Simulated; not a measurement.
A crystal relaxed with r2SCAN in a PAW code has space group P4_32_12 (No. 96) and a = 4.845 Å, c = 7.704 Å.

```csv
atom,site,x,y,z
Xx,4a,0.0299,0.0299,0.0000
O,8b,0.2619,0.1389,0.1840
```

r2SCAN gives an indirect gap of 3.43 eV, from Γ–X (0.70 of the way from Γ) to M–Γ (0.50 of the way from M); the least direct gap is 3.50 eV at M–Γ (0.50 of the way from M). With HSE06 the valence top lies at Γ–X (0.70 of the way from Γ) and the conduction bottom at M–Γ (0.50 of the way from M), 4.16 eV higher; the smallest vertical gap, at M–Γ (0.50 of the way from M), is 4.22 eV. The PBE gap is indirect, 3.04 eV (Γ–X (0.70 of the way from Γ) to M–Γ (0.50 of the way from M)), below the direct gap of 3.12 eV at M–Γ (0.50 of the way from M). Meshes: r2SCAN 6×6×4, HSE06 4×4×2, PBE 6×6×4. r2SCAN's ε∞ is 4.8 along x and y, 5.4 along z.

Task: Which element is Xx?
A. Te
B. S
C. Se

Result: A. Xx is Te: a 12-atom cell of TeO2 (P4_32_12) from a materials database. Te has 4 O at 1.88–2.13 Å; O has 2 Te at 1.88–2.13 Å.

The values are computed, spin-unpolarised, and not measurements.

No spin-orbit coupling is included; it can move band edges with weight on the heavy atoms by tenths of an eV.

Where an edge lies off the special points, it is a point of the mesh or the k point where a search put PBE's edge or least direct gap, reused for the other functionals, whose own edges may lie a little apart; PBE's own value is read along its path and can be a few hundredths of an eV high.

The meshes of the hybrids are coarse, so their gaps aren't converged to the digits shown.

For a response run the program warns that the ground state's bands aren't all converged, so ε∞ carries an extra error.

Run times: 7 timed runs behind this (inputs of 12 atoms) took 10 to 62 s of wall time each (median 18 s), on one NVIDIA H100 GPU, with 2 threads of AMD EPYC 7R13 (Zen 3). For example: r2SCAN single point, 10 s; PBE band structure, 12 s; PBE relaxation, 16 s; r2SCAN relaxation, 18 s; HSE06 single point, 62 s. The times give a sense of scale, and aren't a controlled comparison. The hosts were shared, and the program was a development build.
